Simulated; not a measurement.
Set up this calculation, as the native input.

```
Task                : relaxation of cell and atoms
Functional          : PBE
Dispersion          : D4
Potentials or basis : built-in PAW
Cutoff              : 420 eV (not typed: the program's choice for these potentials)
k mesh              : 5 × 5 × 4
Occupations         : fermi-dirac, width 0.05 eV
Spin                : no spin polarisation
```

The system is ReSe2.

```
Re Se
1.0
     6.60650    0.00000    0.00000
    -3.25054    5.88107    0.00000
    -1.73319   -1.20207    6.38798
Re Se
4 8
Direct
  0.25260 0.69730 0.50570
  0.74740 0.30270 0.49430
  0.69620 0.69800 0.50630
  0.30380 0.30200 0.49370
  0.01070 0.87790 0.29110
  0.98930 0.12210 0.70890
  0.01700 0.63800 0.77800
  0.98300 0.36200 0.22200
  0.51250 0.64000 0.77720
  0.48750 0.36000 0.22280
  0.51070 0.87790 0.29110
  0.48930 0.12210 0.70890
```

The input as run:

input.yaml

```yaml
crystal:
  lattice:
    - [6.6065, 0.0, 0.0]
    - [-3.2505440691, 5.881070261, 0.0]
    - [-1.7331874072, -1.2020717223, 6.3879812794]
  atoms:
    - { symbol: Re, position: [0.2526, 0.6973, 0.5057] }
    - { symbol: Re, position: [0.7474, 0.3027, 0.4943] }
    - { symbol: Re, position: [0.6962, 0.698, 0.5063] }
    - { symbol: Re, position: [0.3038, 0.302, 0.4937] }
    - { symbol: Se, position: [0.0107, 0.8779, 0.2911] }
    - { symbol: Se, position: [0.9893, 0.1221, 0.7089] }
    - { symbol: Se, position: [0.017, 0.638, 0.778] }
    - { symbol: Se, position: [0.983, 0.362, 0.222] }
    - { symbol: Se, position: [0.5125, 0.64, 0.7772] }
    - { symbol: Se, position: [0.4875, 0.36, 0.2228] }
    - { symbol: Se, position: [0.5107, 0.8779, 0.2911] }
    - { symbol: Se, position: [0.4893, 0.1221, 0.7089] }
hamiltonian:
  xc: pbe
  pseudopotentials: { kind: paw }
  dispersion: d4
kpoints:
  mp_grid: { grid: [5, 5, 4] }
scf:
  occupations: { method: fermi_dirac, width: 0.05 }
output:
  forces: true
  stress: true
  write_density: true
  write_potential: true
  elf: true
  volumetric_format: npy
relax:
  f_tol: 0.01
  max_steps: 40
  cell: { stress_tol: 0.05 }
```

Potentials or basis: built-in PAW.

Launch:

```console
$ dft run input.yaml --threads 4 --pin off --max-ram 11264MiB --backend cpu --events-out ev --progress --plain --runs-dir out
```

Results of the run:

The relaxed volume is 20.43 Å³/atom. The relaxed cell is a = 6.606 Å, b = 6.779 Å, c = 6.738 Å, α = 96.22°, β = 103.66°, γ = 119.79° and the space group after relaxing (to 0.05 Å) is P-1 (No. 2). The energy gained by relaxing is 101.3 meV/atom and the ionic steps are 10. The pressure after relaxing is 0.0 GPa. The largest force after relaxing is 0.007 eV/Å and the band gap on the k mesh is 1.01 eV, indirect (least direct gap 1.10 eV).

Caveat: odd divisions of the mesh miss points on the zone boundary, where band edges often lie, so the gap on the mesh can be too wide; the plane-wave basis is chosen anew once the cell has moved, so the energies of steps on either side of that aren't comparable; spin-orbit coupling is left out, which moves the levels of the heavy elements.

Wall time 8 min on 4 threads of Intel(R) Xeon(R) Processor @ 2.50GHz (Skylake/Cascade Lake), with other jobs on the host, peak memory 1.5 GiB.
